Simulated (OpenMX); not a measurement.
Wanted: the native input for an OpenMX 3.8.5 run.

```yaml
Task: single point
Functional: PBE
Potentials_or_basis: OpenMX 2013 PBE set, Pd7.0-s3p2d2, Mn6.0-s3p2d2, grid cutoff 400 Ry
k_mesh: 7 × 7 × 7
Occupations: fermi-dirac, width 0.05 eV
Spin: collinear spin, ferromagnetic start
Starting_moments: "[0.0, 4.0] μB"
Mixing_scheme: rmm-diisk
SCF_threshold: 1e-08 Ha
Solver: band
Max_SCF_cycles: 160
```

MnPd:

```
Pd Mn
1.0
     3.11013    0.00000    0.00000
     0.00000    3.11013    0.00000
     0.00000    0.00000    3.11013
Pd Mn
1 1
Direct
  0.50000 0.50000 0.50000
  0.00000 0.00000 0.00000
```

The cell comes from a database or a generator and needn't be the stable form of this composition.

These files were run (other wordings do the same):

MnPd.dat

```
System.CurrrentDirectory             ./
System.Name                          MnPd
DATA.PATH                            ./DFT_DATA13
level.of.stdout                      1
level.of.fileout                     1
Species.Number                       2
<Definition.of.Atomic.Species
  Pd  Pd7.0-s3p2d2           Pd_PBE13
  Mn  Mn6.0-s3p2d2           Mn_PBE13
Definition.of.Atomic.Species>

Atoms.Number                         2
Atoms.SpeciesAndCoordinates.Unit     FRAC
<Atoms.SpeciesAndCoordinates
    1  Pd    0.5000000000    0.5000000000    0.5000000000   8.000  8.000
    2  Mn    0.0000000000    0.0000000000    0.0000000000   9.500  5.500
Atoms.SpeciesAndCoordinates>

Atoms.UnitVectors.Unit               Ang
<Atoms.UnitVectors
     3.1101250800    0.0000000000    0.0000000000
     0.0000000000    3.1101250800    0.0000000000
     0.0000000000    0.0000000000    3.1101250800
Atoms.UnitVectors>

scf.XcType                           GGA-PBE
scf.SpinPolarization                 on
scf.ElectronicTemperature            580.226
scf.energycutoff                     400.0
scf.maxIter                          160
scf.EigenvalueSolver                 band
scf.Kgrid                            7 7 7
scf.Mixing.Type                      rmm-diisk
scf.Init.Mixing.Weight               0.01
scf.Min.Mixing.Weight                0.001
scf.Max.Mixing.Weight                0.2
scf.Mixing.History                   40
scf.Mixing.StartPulay                15
scf.criterion                        1.0e-8
scf.stress.tensor                    on
MD.Type                              nomd
```

Potentials or basis: OpenMX 2013 PBE set, Pd7.0-s3p2d2, Mn6.0-s3p2d2, grid cutoff 400 Ry.

The run is started by

```console
$ openmx MnPd.dat -nt 1 > MnPd.std
```

Results of the run:

```
Pressure               : 4.4 GPa
Band gap on the k mesh : none (metal or under the smearing width)
Net moment             : 4.53 μB per cell
Site moments           : Pd +0.22; Mn +4.31 μB
Mulliken charges       : Pd -0.36; Mn +0.36 e
```

Caveat: Mulliken charges move with the basis; the basis of atomic orbitals isn't converged, which shifts pressures, moduli and gaps.

Wall time 3.5 min on 1 thread of Intel(R) Xeon(R) 6975P-C (Granite Rapids) (shared host), peak memory 0.67 GiB.
